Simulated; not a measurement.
The following input was run with an electronic-structure code.

```yaml
crystal:
  lattice:
    - [-1.531544875, 1.9050251, 4.7261085]
    - [1.531544875, -1.9050251, 4.7261085]
    - [1.531544875, 1.9050251, -4.7261085]
  atoms:
    - { symbol: Li, position: [0.2795132642, 0.2795132642, 0.0] }
    - { symbol: Li, position: [0.7204867358, 0.7204867358, 0.0] }
    - { symbol: Pd, position: [0.0, 0.0, 0.0] }
    - { symbol: O, position: [0.1637904311, 0.6637904311, 0.5] }
    - { symbol: O, position: [0.8362095689, 0.3362095689, 0.5] }
basis:
  ecutwfc: 420
kpoints:
  mp_grid: { grid: [12, 12, 12] }
hamiltonian:
  xc: pbe
scf:
  occupations: { method: gaussian, width: 0.02 }
output:
  forces: true
  stress: true
  eigenvalues: true
```

It can be run as
```bash
dft run input.yaml --threads 1 --pin off --backend cpu --events-out ev --progress --plain --runs-dir out  # memory cap (--max-ram) not shown
```

All numbers below come from DFT PBE, scalar-relativistic, plane waves, PAW.

From the run's log, abridged:

```
Pseudopotentials: kind: paw
Pseudopotential: Li, paw, valence charge 3, recommended cutoff 420 eV (normal)
Pseudopotential: Pd, paw, valence charge 18, recommended cutoff 420 eV (normal)
Pseudopotential: O, paw, valence charge 6, recommended cutoff 420 eV (normal)
Functional definition: PBE
Crystal: 5 atoms, lattice volume = 55.156 Å³
Basis set: ecut = 420 eV, 1073 PW (Γ), FFT grids on a1+a3, a2+a3, a3, exchange–correlation on 54×48×72 points (8 copies of the dense FFT grid, shifted against one another)
Bands: 23, of which v1, the nominal top of the filled ones, is band 18 counted from 1 (17 counted from 0)
Symmetry: 8 space group operations
Space group: Immm (ITA 71), of the structure as read, at distance tolerance 3.8e-5 Å
k-points: 280 of 1728
Initial density: superposition of atomic densities (neutral atoms: chi_scale 0, normalization atom), corrected by the library's trained network
Initial wavefunctions: pseudopotential atomic-orbital guess
Functional: x = pbe(κ = 0.804, μ = 0.21951497), c = pbe(β = 0.06672455)
SCF iter   1: F=—  HF=-8518.540309 eV  |F-HF|=—  |Δ(HF+E_count)|=         —  Δρ=3.34e-3  dr2=5.22e-3  ethr=1.77e-3  ⟨swp⟩=6.1  Hψ=27931  notcnv=0
SCF iter   2: F=—  HF=-8518.543524 eV  |F-HF|=—  |Δ(HF+E_count)|=   3.22e-3  Δρ=4.65e-3  dr2=1.38e-2  ethr=1.45e-5  ⟨swp⟩=2.0  Hψ=13159  notcnv=0  defer=280
SCF iter   3: F=—  HF=-8518.541413 eV  |F-HF|=—  |Δ(HF+E_count)|=   2.11e-3  Δρ=1.02e-3  dr2=3.70e-4  ethr=1.45e-5  ⟨swp⟩=2.0  Hψ=10026  notcnv=0  defer=280
SCF iter   4: F=—  HF=-8518.541537 eV  |F-HF|=—  |Δ(HF+E_count)|=   1.24e-4  Δρ=3.20e-4  dr2=2.96e-5  ethr=1.03e-6  ⟨swp⟩=2.5  Hψ=9654  notcnv=0
automatic band count: iteration 4 solves 22 bands in place of 23: the levels show a gap, and the empty bands left out lie too high to hold charge; the band table lists the bands solved (type scf.n_extra_bands for more)
SCF iter   5: F=—  HF=-8518.541461 eV  |F-HF|=—  |Δ(HF+E_count)|=   7.56e-5  Δρ=7.56e-5  dr2=1.08e-6  ethr=8.22e-8  ⟨swp⟩=2.0  Hψ=8960  notcnv=0
SCF iter   6: F=-8518.541465 eV  HF=-8518.541465 eV  |F-HF|=2.05e-7  |Δ(HF+E_count)|=   3.51e-6  Δρ=1.93e-5  dr2=5.93e-8  ethr=2.78e-10  ⟨swp⟩=3.0  Hψ=25050  notcnv=0
the search or the solves at the SCF's close seem to have found levels that the self-consistency loop had missed (the run counts 1). By its estimate they hold under 1e-12 electrons; where the run keeps them, the occupations were computed again with them
SCF 1 converged in 6 iterations: F = -8518.541465 eV  dr2 = 5.93e-8
SCF converged after 6 iterations
Free energy (F): -8518.541465 eV
Harris-Foulkes:  -8518.541465 eV  (|F-HF|=2.05e-7)
Internal energy: -8518.541465 eV  (E = F + TS)
E sigma→0 (E₀):  -8518.541465 eV
Fermi energy:    7.494304 eV
--- Per-component energies (eV) ---
  E_band       = -503.182939
  E_kinetic    = 904.562301
  E_local      = -3712.354142  (includes V_loc(G=0)·N_el)
  E_nonlocal   = 248.563911
  E_hartree    = 1453.643075
  E_xc         = -336.854082
  E_vxc        = -426.300418  (∫ρ·V_xc dr)
  E_paw        = -4107.808693  (= ΣΔE_a)
  E_vpaw       = -424.945764  (= ΣTr[D̂ρ^β])
  E_aug_tail   = 0.005011  (compensation charges beyond the density's cutoff)
  E_ewald      = -2968.298847
  E_smearing   =  0.000000  (= −TS)
--- Forces (eV/Å), atoms counted from 1 ---
  atom   1  Li     0.00000000     0.00000000     0.61983039
  atom   2  Li     0.00000000     0.00000000    -0.61983039
  atom   3  Pd     0.00000000     0.00000000     0.00000000
  atom   4  O      0.00000000     0.00000000    -2.07344566
  atom   5  O      0.00000000     0.00000000     2.07344566
--- Stress (GPa, compression-positive) ---
       -6.696285       0.000000       0.000000
        0.000000       0.406991       0.000000
        0.000000       0.000000      -8.884636
  P = ⅓ Tr σ = -5.0580 GPa (-50.580 kbar)
--- Band table (eV; the first three rows and the last of 280) ---
  k-point 0: bands = ["-76.7509", "-42.7737", "-42.7069", "-41.8806", "-36.5248", "-36.4056", "-10.5367", "-9.7818", "2.0214", "2.4819", "2.9508", "4.9684", "4.9832", "5.1851", "5.2677", "5.7223", "6.1113", "6.5873", "7.9460", "9.9262", "13.2463", "17.4427"]
  k-point 1: bands = ["-76.7506", "-42.7731", "-42.7115", "-41.8804", "-36.5201", "-36.4088", "-10.5030", "-9.8043", "2.1174", "2.5085", "2.9985", "4.6370", "4.8105", "4.9011", "5.4222", "5.9218", "6.2199", "6.5633", "8.0582", "10.1169", "13.4998", "16.7365"]
  k-point 2: bands = ["-76.7499", "-42.7715", "-42.7242", "-41.8800", "-36.5071", "-36.4175", "-10.4093", "-9.8655", "2.3844", "2.5693", "3.1517", "3.9597", "4.4607", "4.4661", "5.7293", "6.1383", "6.4245", "6.4830", "8.2843", "10.5304", "14.2181", "15.9517"]
  k-point 279: bands = ["-76.7509", "-42.7740", "-42.7069", "-41.8806", "-36.5241", "-36.4058", "-10.2177", "-10.1332", "2.4611", "2.8633", "3.4195", "4.2363", "4.3987", "4.4517", "5.0694", "5.1472", "6.1136", "7.0801", "8.5267", "11.3188", "13.2534", "17.8108"]
```

The run converged.

Timing: the PBE single point behind this (5 atoms in its input) needed 15 s (wall time) on one thread (processor not recorded). The program was a development build.
